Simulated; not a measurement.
A plane-wave DFT run (scalar-relativistic PAW potentials unless the input names others): input and command.

```yaml
crystal:
  lattice:
    - [3.4998984052, -6.062001859, 0.0]
    - [3.4998984051, 6.062001859, 0.0]
    - [0.0, 0.0, 13.7428122777]
  atoms:
    - { symbol: Te, position: [0.3329857878, 0.1657245878, 0.8804190046] }
    - { symbol: Te, position: [0.8326667757, 0.1648963818, 0.8830439487] }
    - { symbol: Te, position: [0.3337974325, 0.6661238808, 0.8832058171] }
    - { symbol: Te, position: [0.8326164619, 0.6661469976, 0.8831741428] }
    - { symbol: Te, position: [0.6643738768, 0.3312343626, 0.1112061256] }
    - { symbol: Te, position: [0.1682426175, 0.3311044098, 0.1112766454] }
    - { symbol: Te, position: [0.6670059017, 0.8325151204, 0.1296199912] }
    - { symbol: Te, position: [0.1682609698, 0.8350608621, 0.1113579116] }
    - { symbol: Te, position: [0.6641524895, 0.3310541253, 0.3877574918] }
    - { symbol: Te, position: [0.1680953582, 0.3309207662, 0.3876381016] }
    - { symbol: Te, position: [0.6669761089, 0.832441718, 0.3694840713] }
    - { symbol: Te, position: [0.168278355, 0.8350978783, 0.3876768839] }
    - { symbol: Te, position: [0.3330799551, 0.1657239197, 0.6188199729] }
    - { symbol: Te, position: [0.8326741633, 0.1648922705, 0.6161532971] }
    - { symbol: Te, position: [0.3338461999, 0.6661989917, 0.6160152081] }
    - { symbol: Te, position: [0.8326824347, 0.6661741764, 0.6160652628] }
    - { symbol: Ti, position: [0.3336262472, 0.1658271075, 0.2494082704], spin: 3.0 }
    - { symbol: W, position: [0.8512470547, 0.2014881911, 0.2495175945] }
    - { symbol: W, position: [0.2981856693, 0.6479884257, 0.2495071516] }
    - { symbol: W, position: [0.8513968506, 0.6478733861, 0.2495431486] }
    - { symbol: W, position: [0.6703972662, 0.3344745776, 0.7496223406] }
    - { symbol: W, position: [0.1645831821, 0.3346025362, 0.7495880549] }
    - { symbol: W, position: [0.6661552516, 0.8321097574, 0.7496131879] }
    - { symbol: W, position: [0.1643754805, 0.8283769649, 0.7496362151] }
  host:
    lattice:
      - [3.4998984051, 0.0, 0.0]
      - [-1.7499492026, 3.0310009295, 0.0]
      - [0.0, 0.0, 13.7428122777]
    atoms:
      - { symbol: Te, position: [0.3333333333, 0.6666666667, 0.8828370352] }
      - { symbol: Te, position: [0.6666666667, 0.3333333333, 0.1171629648] }
      - { symbol: Te, position: [0.6666666667, 0.3333333333, 0.3828370352] }
      - { symbol: Te, position: [0.3333333333, 0.6666666667, 0.6171629648] }
      - { symbol: W, position: [0.3333333333, 0.6666666667, 0.25] }
      - { symbol: W, position: [0.6666666667, 0.3333333333, 0.75] }
total_charge: 1
basis:
  ecutwfc: 420
  xc_grid: 2
kpoints:
  mp_grid: { grid: [3, 3, 2], shift: [0.0, 0.0, 0.5], kspacing: 0.3 }
hamiltonian:
  xc: pbe
  dispersion: d3bj
scf:
  occupations: { method: gaussian, width: 0.01 }
  max_iter: 60
output:
  forces: true
  eigenvalues: true
magnetization:
  spin_polarized: true
```

```bash
dft run input.yaml --threads 4 --pin off --max-ram 10240MiB --backend cpu --events-out ev --progress --plain --runs-dir out
```

Question: What is wrong with this input?

Answer: The program refuses it, because of a mesh typed together with a spacing (kpoints.mp_grid.kspacing: not typed → 0.3). Without that key it is accepted.

Abridged log:
```
Error: invalid value for `kpoints.mp_grid.kspacing`: mutually exclusive with `grid` — set one or the other
```